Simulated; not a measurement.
# TiTe (P6_3/mmc): notebook

One crystal, TiTe, is run at these levels: PBEsol+U; tasks: projected density of states.

All numbers are computed with an electronic-structure code; they aren't measurements. Logs are shortened: lines on timing, memory, paths and dates and some standing lists are left out, and cuts for length are marked.

## Step 1: The structure

Symmetry: P6_3/mmc, No. 194, hexagonal system. The conventional cell has a = 3.842 Å, b = 3.842 Å, c = 6.403 Å, α = 90.00°, β = 90.00°, γ = 120.00°. Te (site symmetry -6m2) has 6 Ti at 2.74 Å as nearest neighbours. Ti (site symmetry -3m) is surrounded by 6 Te at 2.74 Å.

## Step 2: Projected density of states, PBEsol+U

Contents of input.yaml:

```yaml
crystal:
  lattice:
    - [3.842, 0.0, 0.0]
    - [-1.921, 3.3272696013, 0.0]
    - [0.0, 0.0, 6.403]
  atoms:
    - { symbol: Te, position: [0.6666666667, 0.3333333333, 0.75] }
    - { symbol: Te, position: [0.3333333333, 0.6666666667, 0.25] }
    - { symbol: Ti, position: [0.0, 0.0, 0.5] }
    - { symbol: Ti, position: [0.0, 0.0, 0.0] }
hamiltonian:
  xc: pbesol
  pseudopotentials: { kind: paw }
  hubbard: { sites: [{ species: Ti, l: d, u_eff: 3.0 }] }
kpoints:
  mp_grid: { grid: [8, 8, 4] }
scf:
  occupations: { method: fermi_dirac, width: 0.05 }
  n_extra_bands: 10
output:
  forces: true
  stress: true
  eigenvalues: true
  dos: { projected: true, de: 0.05, nscf_kmesh: { grid: [12, 12, 6] } }
  write_density: true
  write_potential: true
  elf: true
  volumetric_format: npy
```

Potentials or basis: built-in PAW.

Started as:

```sh
dft run input.yaml --threads 2 --pin off --max-ram 5632MiB --backend cpu --events-out ev --progress --plain --runs-dir out
```

Output:

```text
Warning: RAYON_NUM_THREADS=2 ignored (pool sized by the plan → 2); use --threads N
Te: projections on atomic orbitals take those of the free atom [Kr] 4d10 5s2 5p4, of charge +0.00 (hamiltonian.pseudopotentials.projection_atoms); the dataset's partial waves leave at most 7.8e-6 of an orbital's norm unspanned inside its sphere
Ti: projections on atomic orbitals take those of the free atom [Ne] 3s2 3p6 3d2 4s2, of charge +0.00 (hamiltonian.pseudopotentials.projection_atoms); the dataset's partial waves leave at most 4.1e-7 of an orbital's norm unspanned inside its sphere
scf.n_extra_bands = 10 over 28 filled bands (N_el = 56.0): the run solves 38 bands
Engine: dft, x86_64-unknown-linux-gnu
Pseudopotentials: kind: paw
Pseudopotential: Te, paw, valence charge 16, recommended cutoff 420 eV (normal), Te.paw
Pseudopotential: Ti, paw, valence charge 12, recommended cutoff 420 eV (normal), Ti.paw
Functional definition: PBEsol
  exchange = pbesol_x
  correlation = pbesol_c
Crystal: 4 atoms, lattice volume = 81.852 Å³
Basis set: ecut = 420 eV, 1617 PW (Γ), exchange–correlation on 54×54×90 points (8 copies of the dense FFT grid, shifted against one another)
Bands: 38, of which v1, the nominal top of the filled ones, is band 28 counted from 1 (27 counted from 0)
Symmetry: 24 space group operations
Space group: P63/mmc (ITA 194), of the structure as read, at distance tolerance 4.3e-5 Å
k-points: 30 of 256
Non-local potential: Te, projectors of the file, l = 0: 2, l = 1: 2, l = 2: 2, l = 3: 2
Non-local potential: Ti, projectors of the file, l = 0: 3, l = 1: 2, l = 2: 3, l = 3: 1
PAW form: soft (Blöchl's): semilocal exchange-correlation on the pseudo side does not see the compensation charge
PAW frozen core: Te, regenerated for the run's functional, and the local potential with it (the file was generated under x = pbe(κ = 0.804, μ = 0.2195149727645171), c = pbe(β = 0.06672455060314922))
PAW frozen core: Ti, regenerated for the run's functional, and the local potential with it (the file was generated under x = pbe(κ = 0.804, μ = 0.2195149727645171), c = pbe(β = 0.06672455060314922))
PAW one-centre angular grid: Te, 590 points (default); XC on 64 Gauss nodes
PAW one-centre angular grid: Ti, 590 points (default); XC on 64 Gauss nodes
Initial density: superposition of atomic densities (chi_scale 0.1, normalization cell, long waves of neutral atoms under a Hubbard term (reshape's long-wave potential 0.00 eV rms, cloud 2.98 Å wide))
Initial wavefunctions: pseudopotential atomic-orbital guess
Functional: x = pbesol(κ = 0.804, μ = 0.12345679012345678), c = pbesol(β = 0.046)
SCF iter   1: F=—  HF=-18747.288683 eV  |F-HF|=—  |Δ(HF+E_count)|=         —  Δρ=4.73e-2  dr2=3.39e0  ethr=3.10e-3  ⟨swp⟩=6.1  Hψ=5019  notcnv=0
preconditioner: auto → Kerker (q_TF=auto, 2.561 Å⁻¹)  [metal: Δε(μ)=0.017 eV  Ē_g=7.042 eV  σ=0.050 eV  W_gap=0.08  n_scr=22 (ndim 8)  ℏωp=18.4 eV  f_vac=0.000  D(μ)=4.81/eV (n_scr^D=36)]
SCF iter   2: F=—  HF=-18746.985708 eV  |F-HF|=—  |Δ(HF+E_count)|=   3.03e-1  Δρ=2.12e-2  dr2=5.61e-1  ethr=3.10e-3  ⟨swp⟩=3.8  Hψ=2250  notcnv=0  defer=37
SCF iter   3: F=—  HF=-18746.897295 eV  |F-HF|=—  |Δ(HF+E_count)|=   8.84e-2  Δρ=1.01e-2  dr2=1.56e-1  ethr=1.00e-3  ⟨swp⟩=2.2  Hψ=1605  notcnv=0  defer=37
SCF iter   4: F=—  HF=-18746.856906 eV  |F-HF|=—  |Δ(HF+E_count)|=   4.04e-2  Δρ=3.47e-3  dr2=9.48e-3  ethr=2.78e-4  ⟨swp⟩=2.7  Hψ=1685  notcnv=0  defer=37
SCF iter   5: F=—  HF=-18746.859135 eV  |F-HF|=—  |Δ(HF+E_count)|=   2.23e-3  Δρ=1.12e-3  dr2=6.81e-4  ethr=1.69e-5  ⟨swp⟩=2.0  Hψ=1742  notcnv=0  defer=37
SCF iter   6: F=—  HF=-18746.859842 eV  |F-HF|=—  |Δ(HF+E_count)|=   7.07e-4  Δρ=5.55e-4  dr2=2.11e-4  ethr=1.22e-6  ⟨swp⟩=2.0  Hψ=1884  notcnv=0  defer=37
SCF iter   7: F=—  HF=-18746.859961 eV  |F-HF|=—  |Δ(HF+E_count)|=   1.20e-4  Δρ=1.93e-4  dr2=1.55e-5  ethr=3.76e-7  ⟨swp⟩=3.0  Hψ=2102  notcnv=0  defer=37
SCF iter   8: F=—  HF=-18746.859980 eV  |F-HF|=—  |Δ(HF+E_count)|=   1.85e-5  Δρ=7.28e-5  dr2=2.77e-6  ethr=2.77e-8  ⟨swp⟩=2.3  Hψ=1615  notcnv=0  defer=37
SCF iter   9: F=—  HF=-18746.859983 eV  |F-HF|=—  |Δ(HF+E_count)|=   3.32e-6  Δρ=2.37e-5  dr2=4.64e-7  ethr=4.94e-9  ⟨swp⟩=2.4  Hψ=1647  notcnv=0  defer=37
SCF iter  10: F=-18746.859983 eV  HF=-18746.859983 eV  |F-HF|=8.69e-9  |Δ(HF+E_count)|=   1.47e-9  Δρ=5.83e-6  dr2=4.14e-8  ethr=1.79e-10  ⟨swp⟩=14.0  Hψ=7316  notcnv=0
SCF 1 converged in 10 iterations: F = -18746.859983 eV  dr2 = 4.14e-8
NSCF: frozen V_eff on 76 k-points
SCF converged after 10 iterations
Free energy (F): -18746.859983 eV
Harris-Foulkes:  -18746.859983 eV  (|F-HF|=8.69e-9)
Internal energy: -18746.829836 eV  (E = F + TS)
E sigma→0 (E₀):  -18746.844909 eV
Entropy (-TS):   -0.030148 eV (-7.537 meV/atom)
Fermi energy:    14.738964 eV
--- Per-component energies (eV) ---
  E_band       = -675.185315
  E_kinetic    = 915.624925
  E_local      = -3573.896424  (includes V_loc(G=0)·N_el)
  E_nonlocal   = -592.632719
  E_hartree    = 2068.282744
  E_xc         = -444.692745
  E_vxc        = -457.607653  (∫ρ·V_xc dr)
  E_hubbard    = 6.362735  (on-site DFT+U / exact-exchange correction)
  E_vhub       = 3.314657  (the Hubbard potential's part of the band-sum identity)
  E_paw        = -11217.977787  (= ΣΔE_a)
  E_vpaw       = -1106.561631  (= ΣTr[D̂ρ^β])
  E_aug_tail   = -0.000196  (compensation charges beyond the density's cutoff)
  E_ewald      = -5908.928768
  E_core_change = 1.028399  (= ΣΔE_core)
  E_smearing   = -0.030148  (= −TS)
  E_closure    = 0.000000  (closes the sum)
  Σ components = -18746.859983   (vs F -18746.859983, Δ=0.00e0)
--- Forces (eV/Å), atoms counted from 1 ---
  atom   1  Te     0.00000000    -0.00000000     0.00000000
  atom   2  Te    -0.00000000     0.00000000    -0.00000000
  atom   3  Ti     0.00000000     0.00000000     0.00000000
  atom   4  Ti     0.00000000    -0.00000000     0.00000000
  max |Σ_I F_I| component: 2.31e-18 eV/Å
--- Stress (GPa, compression-positive) ---
        4.009748       0.000000       0.000000
        0.000000       4.009748      -0.000000
        0.000000       0.000000      10.624613
  P = ⅓ Tr σ = 6.2147 GPa (62.147 kbar)
--- Band table (eV; the first three rows and the last of 30) ---
  k-point 0: bands = ["-42.9313", "-42.9163", "-22.9769", "-22.9769", "-22.9735", "-22.9735", "-22.9586", "-22.9586", "-22.9510", "-22.9510", "-22.9494", "-22.9486", "-19.3773", "-19.3773", "-19.3590", "-19.3590", "-19.2980", "-19.1308", "0.5101", "2.2835", "7.4172", "11.0844", "11.0844", "13.1280", "13.5078", "13.7243", "13.7243", "14.1197", "14.1197", "14.5362", "14.5362", "15.6400", "15.6400", "16.9981", "17.4731", "18.8564", "18.8564", "18.9311"]
  k-point 1: bands = ["-42.9294", "-42.9188", "-22.9769", "-22.9769", "-22.9748", "-22.9748", "-22.9567", "-22.9567", "-22.9516", "-22.9516", "-22.9492", "-22.9487", "-19.3746", "-19.3746", "-19.3617", "-19.3617", "-19.2736", "-19.1554", "0.7006", "1.9125", "8.1341", "11.2915", "11.2915", "11.7751", "12.8422", "12.8422", "14.1336", "14.2591", "14.2591", "14.9670", "14.9670", "16.0491", "16.0491", "16.1105", "18.2192", "18.4449", "18.4449", "19.8245"]
  k-point 2: bands = ["-42.9243", "-42.9243", "-22.9764", "-22.9764", "-22.9764", "-22.9764", "-22.9535", "-22.9535", "-22.9535", "-22.9535", "-22.9489", "-22.9489", "-19.3682", "-19.3682", "-19.3682", "-19.3682", "-19.2146", "-19.2146", "1.2280", "1.2280", "9.8093", "9.8093", "11.8973", "11.8973", "11.8973", "11.8973", "14.6252", "14.6252", "14.6252", "14.6252", "15.0041", "15.0041", "17.3512", "17.3512", "17.3512", "17.3512", "19.2456", "19.2456"]
  k-point 29: bands = ["-42.9218", "-42.9218", "-22.9814", "-22.9814", "-22.9771", "-22.9771", "-22.9502", "-22.9502", "-22.9464", "-22.9464", "-22.9433", "-22.9433", "-19.4081", "-19.4081", "-19.3918", "-19.3918", "-19.1944", "-19.1944", "2.5559", "2.5559", "8.5102", "8.5102", "9.6204", "9.6204", "10.9731", "10.9731", "14.3063", "14.3063", "15.2634", "15.2634", "15.8385", "15.8385", "16.2485", "16.2485", "18.2300", "18.2300", "18.8634", "18.8634"]
Occupation matrices written to <dir>
```

dos.tsv:

```text
# E-E_F[eV]	g_bin_mean(E)[states/eV]	N(E)
# format = dft-dos/2
# fermi_ev = 14.747460
# fermi_mp_grid = 12 12 6
# fermi_mp_shift = 0 0 0
# nscf_kmesh_grid = 12 12 6
# nscf_kmesh_shift = 0 0 0
# tetrahedron_fermi_ev = 14.749193
# g_bin_mean(E): the states in a bin one row spacing wide, centred on E, divided by that spacing. States that the method places at a single energy (under output.dos.method: tetrahedron, those of a tetrahedron whose four corners have one energy) are counted whole in the row whose bin holds that energy (on the edge of two bins, in the lower row). The sum of g_bin_mean over a run of rows, times the row spacing, is the number of states from half a spacing under the first of them to half a spacing over the last (a plain sum, not the trapezoid rule).
-58.178798	0.000000e0	0.000000e0
-58.128798	0.000000e0	0.000000e0
-58.078798	0.000000e0	0.000000e0
-58.028798	0.000000e0	0.000000e0
-57.978798	0.000000e0	0.000000e0
-57.928798	0.000000e0	0.000000e0
[... 1317 lines left out ...]
7.971202	0.000000e0	7.600000e1
8.021202	0.000000e0	7.600000e1
```

It took 9.7 s on 2 threads of Intel Xeon Platinum 8259CL at 2.50GHz (Skylake/Cascade Lake), shared host; peak memory 0.57 GiB.

What came out:

* Free energy: -18746.8600 eV
* Pressure: 6.2 GPa
* Band gap on the k mesh: none (metal or under the smearing width)
* Density of states at the Fermi level: 4.47 states/eV per cell

States per cell in windows of 0.5 eV (zero at the Fermi level; states under -8 eV left out):
| from (eV) | total | Ti 3d | Te 5p | Ti 4s | Te 5s | Ti 3s | Ti 3p |
| --- | --- | --- | --- | --- | --- | --- | --- |
| -8.0 | 0.00 | 0.00 | 0.00 | 0.00 | 0.00 | 0.00 | 0.00 |
| -7.5 | 0.04 | 0.00 | 0.02 | 0.01 | 0.00 | 0.00 | 0.00 |
| -7.0 | 0.73 | 0.08 | 0.49 | 0.12 | 0.02 | 0.02 | 0.00 |
| -6.5 | 1.54 | 0.17 | 1.09 | 0.19 | 0.04 | 0.02 | 0.01 |
| -6.0 | 1.02 | 0.13 | 0.74 | 0.08 | 0.04 | 0.01 | 0.01 |
| -5.5 | 0.66 | 0.09 | 0.48 | 0.04 | 0.03 | 0.01 | 0.01 |
| -5.0 | 1.21 | 0.17 | 0.93 | 0.05 | 0.02 | 0.00 | 0.01 |
| -4.5 | 1.85 | 0.39 | 1.36 | 0.04 | 0.02 | 0.00 | 0.01 |
| -4.0 | 3.02 | 0.89 | 2.04 | 0.02 | 0.01 | 0.00 | 0.01 |
| -3.5 | 1.20 | 0.36 | 0.81 | 0.01 | 0.01 | 0.00 | 0.01 |
| -3.0 | 0.49 | 0.17 | 0.31 | 0.00 | 0.00 | 0.00 | 0.00 |
| -2.5 | 0.19 | 0.07 | 0.12 | 0.00 | 0.00 | 0.00 | 0.00 |
| -2.0 | 0.18 | 0.13 | 0.04 | 0.00 | 0.00 | 0.00 | 0.00 |
| -1.5 | 0.79 | 0.68 | 0.05 | 0.01 | 0.00 | 0.00 | 0.00 |
| -1.0 | 1.32 | 1.16 | 0.05 | 0.02 | 0.00 | 0.00 | 0.00 |
| -0.5 | 1.96 | 1.75 | 0.06 | 0.04 | 0.00 | 0.00 | 0.00 |
| 0.0 | 2.46 | 2.20 | 0.13 | 0.02 | 0.01 | 0.00 | 0.00 |
| 0.5 | 3.86 | 3.48 | 0.18 | 0.09 | 0.02 | 0.00 | 0.00 |
| 1.0 | 2.44 | 2.09 | 0.17 | 0.07 | 0.04 | 0.00 | 0.00 |
| 1.5 | 2.07 | 1.58 | 0.26 | 0.05 | 0.09 | 0.00 | 0.00 |
| 2.0 | 1.84 | 1.17 | 0.27 | 0.12 | 0.12 | 0.00 | 0.00 |
| 2.5 | 2.47 | 1.38 | 0.55 | 0.19 | 0.08 | 0.01 | 0.00 |
| 3.0 | 0.83 | 0.39 | 0.22 | 0.07 | 0.01 | 0.00 | 0.00 |
| 3.5 | 0.70 | 0.18 | 0.12 | 0.17 | 0.01 | 0.01 | 0.00 |
| 4.0 | 1.08 | 0.16 | 0.14 | 0.24 | 0.02 | 0.01 | 0.00 |
| 4.5 | 1.04 | 0.10 | 0.10 | 0.16 | 0.02 | 0.01 | 0.00 |
| 5.0 | 0.79 | 0.06 | 0.07 | 0.13 | 0.04 | 0.00 | 0.00 |
| 5.5 | 0.15 | 0.01 | 0.01 | 0.02 | 0.01 | 0.00 | 0.00 |
| 6.0 | 0.04 | 0.00 | 0.00 | 0.00 | 0.00 | 0.00 | 0.00 |
| 6.5 | 0.02 | 0.00 | 0.00 | 0.00 | 0.00 | 0.00 | 0.00 |
| 7.0 | 0.00 | 0.00 | 0.00 | 0.00 | 0.00 | 0.00 | 0.00 |
| 7.5 | 0.00 | 0.00 | 0.00 | 0.00 | 0.00 | 0.00 | 0.00 |

Eigenvalues of the final occupation matrices:
| site | spin | trace | eigenvalues |
| --- | --- | --- | --- |
| site 1 | 1 | 1.57 | 0.25 0.25 0.34 0.37 0.37 |
| site 2 | 1 | 1.57 | 0.25 0.25 0.34 0.37 0.37 |

Caveat: U without spin polarisation on a metal has little footing; the PAW data sets come from PBE, with cores solved anew for the run's functional, which leaves a small shift of forces and pressure; the U is typed as a test and isn't derived for this compound; the density of states is complete only up to the lowest level of the last band computed. The run has no spin-orbit coupling, so splittings on Te are missing.

## Step 3: Projected density of states, PBEsol+U

Edit input.yaml of step 2 so:

```diff
@@ -13,3 +13,3 @@
   pseudopotentials: { kind: paw }
-  hubbard: { sites: [{ species: Ti, l: d, u_eff: 3.0 }] }
+  hubbard: { sites: [{ species: Ti, l: d, u_eff: 4.0 }] }
 kpoints:
@@ -24,5 +24 @@
   dos: { projected: true, de: 0.05, nscf_kmesh: { grid: [12, 12, 6] } }
-  write_density: true
-  write_potential: true
-  elf: true
-  volumetric_format: npy
```

Potentials or basis: built-in PAW.

Started as:

```sh
dft run input.yaml --threads 2 --pin off --max-ram 5632MiB --backend cpu --events-out ev --progress --plain --runs-dir out
```

Wall time 8.9 s (2 threads of Intel Xeon Platinum 8259CL at 2.50GHz (Skylake/Cascade Lake), shared host); peak memory 0.54 GiB.

It converged, with:

```yaml
Free_energy: -18744.7560 eV
Pressure: 7.5 GPa
Band_gap_on_the_k_mesh: none (metal or under the smearing width)
Density_of_states_at_the_Fermi_level: 4.36 states/eV per cell
```

Stress tensor (GPa, compression positive):
```
 4.86  0.00  0.00
 0.00  4.86  0.00
 0.00  0.00 12.64
```

Levels at points of the mesh, in eV from the Fermi level:
| k point | band 25 | band 26 | band 27 | band 28 | band 29 | band 30 | band 31 | band 32 |
| --- | --- | --- | --- | --- | --- | --- | --- | --- |
| (0.00, 0.00, 0.00) | -1.23 | -1.00 | -1.00 | -0.68 | -0.68 | -0.03 | -0.03 | 0.89 |
| (0.00, 0.00, -0.50) | -2.73 | -2.73 | -0.17 | -0.17 | -0.17 | -0.17 | 0.41 | 0.41 |
| (0.00, -0.50, 0.00) | -3.78 | -3.20 | -1.75 | -0.19 | 0.78 | 0.83 | 0.90 | 1.19 |
| (0.00, -0.50, -0.50) | -3.51 | -3.51 | -0.90 | -0.90 | 0.97 | 0.97 | 1.19 | 1.19 |

States per cell in windows of 1 eV (zero at the Fermi level; states under -8 eV left out):
```tsv
from (eV)	total	Ti 3d	Te 5p	Ti 4s	Te 5s	Ti 3s	Ti 3p
-8.0	0.04	0.00	0.03	0.01	0.00	0.00	0.00
-7.0	2.26	0.24	1.59	0.31	0.06	0.04	0.02
-6.0	1.68	0.22	1.22	0.13	0.07	0.02	0.01
-5.0	2.92	0.51	2.21	0.09	0.04	0.01	0.02
-4.0	4.31	1.24	2.95	0.03	0.02	0.00	0.02
-3.0	0.72	0.24	0.46	0.00	0.00	0.00	0.00
-2.0	0.84	0.70	0.08	0.01	0.00	0.00	0.00
-1.0	3.50	3.12	0.11	0.05	0.01	0.00	0.00
0.0	5.70	5.11	0.31	0.09	0.03	0.00	0.00
1.0	4.68	3.86	0.39	0.16	0.11	0.00	0.00
2.0	4.52	2.75	0.77	0.32	0.22	0.01	0.00
3.0	1.72	0.70	0.37	0.24	0.03	0.01	0.00
4.0	2.16	0.29	0.25	0.39	0.04	0.02	0.00
5.0	0.89	0.07	0.08	0.14	0.04	0.00	0.00
6.0	0.06	0.00	0.00	0.00	0.00	0.00	0.00
7.0	0.00	0.00	0.00	0.00	0.00	0.00	0.00
```

Eigenvalues of the final occupation matrices:
| site | spin | trace | eigenvalues |
| --- | --- | --- | --- |
| site 1 | 1 | 1.55 | 0.22 0.22 0.31 0.40 0.40 |
| site 2 | 1 | 1.55 | 0.22 0.22 0.31 0.40 0.40 |

Caveat: U without spin polarisation on a metal has little footing; the PAW data sets come from PBE, with cores solved anew for the run's functional, which leaves a small shift of forces and pressure; the U is typed as a test and isn't derived for this compound; the density of states is complete only up to the lowest level of the last band computed. The run has no spin-orbit coupling, so splittings on Te are missing.

(Continued in part 2 of 3.)
